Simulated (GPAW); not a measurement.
SiC (Moissanite 3C) in GPAW: convergence with response cutoff (eV)

Input of the first run (response cutoff (eV) 10); the others differ in this setting and in those tied to it:

run.py

```python
import numpy as np
from ase import Atoms
from ase.dft.bandgap import bandgap
from ase.io import write
from gpaw import GPAW, PW
from gpaw.response.df import DielectricFunction

atoms = Atoms(['Si', 'C'],
              cell=[[0.0, 2.179, 2.179],
                    [2.179, 0.0, 2.179],
                    [2.179, 2.179, 0.0]],
              scaled_positions=[[0.0, 0.0, 0.0],
                                [0.75, 0.75, 0.75]],
              pbc=True)

calc = GPAW(mode=PW(650),
            xc='LDA',
            kpts={'size': (8, 8, 8), 'gamma': True},
            occupations={'name': 'fermi-dirac', 'width': 0.001},
            nbands=11,
            convergence={'density': 1e-06},
            maxiter=150,
            txt='gpaw.txt')
atoms.calc = calc
energy = atoms.get_potential_energy()
calc.write('gs.gpw')
write('result.traj', atoms)
print(f'Energy: {energy:.6f} eV')
print('Fermi level:', round(calc.get_fermi_level(), 4), 'eV')
print(f'Gap: {bandgap(calc)[0]:.4f} eV, direct: {bandgap(calc, direct=True)[0]:.4f} eV')

for size in [(16, 16, 16)]:
    name = 'x'.join(str(n) for n in size)
    dense = calc.fixed_density(kpts={'size': size, 'gamma': True},
                               nbands=34, convergence={'bands': 28},
                               update_fermi_level=True, txt=f'dense-{name}.txt')
    dense.write(f'{name}.gpw', mode='all')
    df = DielectricFunction(f'{name}.gpw', frequencies=np.array([0.0]), hilbert=False, eta=0.001,
                            ecut=10, nbands=28, intraband=False, txt=f'df-{name}.txt')
    for xc in ['RPA']:
        for direction in ['x', 'y', 'z', [0, 1, 1], [1, 0, 1], [1, 1, 0]]:
            e0, e = df.get_macroscopic_dielectric_constant(xc=xc, direction=direction)
            print(f'{name} {xc} {direction}: {e0:.4f} without, {e:.4f} with local fields')
```

Potentials or basis: the program's PAW data sets (release 1.2.1) made for this functional, pw.

Command:

```bash
$ OMP_NUM_THREADS=1 python run.py
```

Hardware: 1 thread of Arm Neoverse V1, with other jobs on the host.

Q: The values tried are 10, 20, 30, 50, 80, 120, 160, loosest first. From which on does the dielectric constant stay within 0.05 of the tightest run that finished?

A: From 120 on.

```csv
response cutoff (eV),dielectric constant,SCF cycles,CPU time (s),peak memory (GiB)
10,7.210,10,81,0.32
20,7.210,10,82,0.32
30,6.834,10,82,0.32
50,6.824,10,85,0.32
80,6.730,10,85,0.32
120,6.606,10,85,0.32
160,6.593,10,85,0.32
```

The tightest run that finished is the yardstick and may itself not be fully converged.

Caveat, for the tightest run too: the long-wavelength limit can be off by a per cent or two.
